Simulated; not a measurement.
AlAs (F-43m) on a mismatched substrate

```xyz
2
Lattice="2.8146 2.8146 0.0000 -2.8146 2.8146 0.0000 0.0000 2.8146 2.8146" Properties=species:S:1:pos:R:3 pbc="T T T"
Al    0.0000    0.0000    0.0000
As    1.4073    4.2219    1.4073
```

This cell was relaxed by PAW under LDA. A film on a (001) substrate is mimicked by stretching x and y by ε∥; the length along z and the atoms then relax by PAW (default files of the program, cutoff 420 eV, stress met within about 0.05 GPa). Stress and levels come from LDA, all-electron LAPW, scalar-relativistic; k mesh 8×8×8, fixed occupations, basis error target 0.5 meV/atom. Conduction levels are in eV over the valence top, at fixed fractional wave vectors.

| ε∥ (%) | ε⊥ (%) | σ∥ (GPa, tension positive) | X ⊥ z | X ∥ z | Γ | L (oblique) | 2nd valence level at Γ | 3rd |
| --- | --- | --- | --- | --- | --- | --- | --- | --- |
| -2.0 | 1.970 | -2.39 | 1.152 | 1.356 | 2.059 | 2.047 | 0.000 | -0.210 |
| -1.0 | 0.996 | -1.15 | 1.239 | 1.339 | 2.021 | 2.073 | 0.000 | -0.102 |
| -0.5 | 0.471 | -0.58 | 1.281 | 1.329 | 2.002 | 2.080 | 0.000 | -0.048 |
| 0.0 | 0.000 | 0.01 | 1.322 | 1.322 | 1.977 | 2.078 | 0.000 | 0.000 |
| 0.5 | -0.478 | 0.58 | 1.315 | 1.268 | 1.904 | 2.025 | -0.047 | -0.047 |
| 1.0 | ? | ? | ? | ? | ? | ? | ? | ? |
| 2.0 | -2.078 | 2.10 | 1.297 | 1.106 | 1.694 | 1.850 | -0.185 | -0.185 |

The last two columns are counted from the highest valence level at Γ.

Q: How does the film contract along z, and how stiff is it in the plane?

A: Quadratic fits through the 6 rows shown have slopes dε⊥/dε∥ = -1.008 and dσ∥/dε∥ = 112.3 GPa at zero strain. Elasticity asks −2C12/C11 = -1.013 and C11 + C12 − 2C12²/C11 = 111.9 GPa, from PAW constants C11 = 112.7, C12 = 57.0 GPa. At the level of the σ∥ column the films keep up to 0.04 GPa along z against the unstrained cell, and the constants are scalar-relativistic PAW values, so part of the difference is the change of level.

Q: Which shear deformation potential b does the valence splitting give?

A: Without spin-orbit coupling the single level moves against the pair by 3b(ε⊥ − ε∥): -0.0485 eV at ε⊥ − ε∥ = 0.00971 and 0.0470 eV at -0.00978, so b = -1.63 eV.

Q: And the uniaxial potential of the lowest valleys?

A: The valley along z moves against those in the plane by Ξu(ε⊥ − ε∥): from 0.0482 to -0.0475 eV between the two smallest strains, so Ξu = 4.91 eV.

Q: Fill the row at ε∥ = 1.0 %.

A: The fits give ε⊥ = -1.022 % and σ∥ = 1.09 GPa. Computed: ε⊥ (%) = -1.026, σ∥ (GPa, tension positive) = 1.09, X ⊥ z = 1.308, X ∥ z = 1.211, Γ = 1.834, L (oblique) = 1.969, 2nd valence level at Γ = -0.095, 3rd = -0.095. The levels have a kink at zero strain, where another valence state takes the top, so one parabola doesn't fit them.

Q: What is the slope of the gap under small compression and under small tension?

A: dE_g/dε∥ is 82 meV per % on the compressed side and -108 on the stretched side, so the gap falls either way. The lowest conduction level lies at X ⊥ z under the strongest compression and at X ∥ z under the strongest tension.

Keep in mind: no spin-orbit coupling on heavy atoms; the frozen-core PAW files of the relaxations were fitted under PBE, their cores solved anew for this functional; semilocal gaps are low, and the spacing of valleys can be off by tenths of an eV; levels are read at fixed fractional k, so an edge that moves off these points is missed; with spin-orbit coupling the valence top splits by 2|b| and not 3|b| times the shear while that is small against the spin-orbit gap, so the gap's slopes differ from these.

Cost: 15 timed runs behind this (inputs of 2 atoms) needed 7.3 to 41 s of wall time each (median 17 s), on one thread of Arm Neoverse V1. Among them: LDA relaxation (7 runs), 7.3 to 17 s each; LDA elastic-constant run, 41 s. Launch command: `dft run input.yaml --threads 1 --pin off --max-ram 3072MiB --backend cpu --events-out ev --progress --plain --runs-dir out`. This isn't a like-for-like benchmark. The hosts were shared, and the program was a development build.
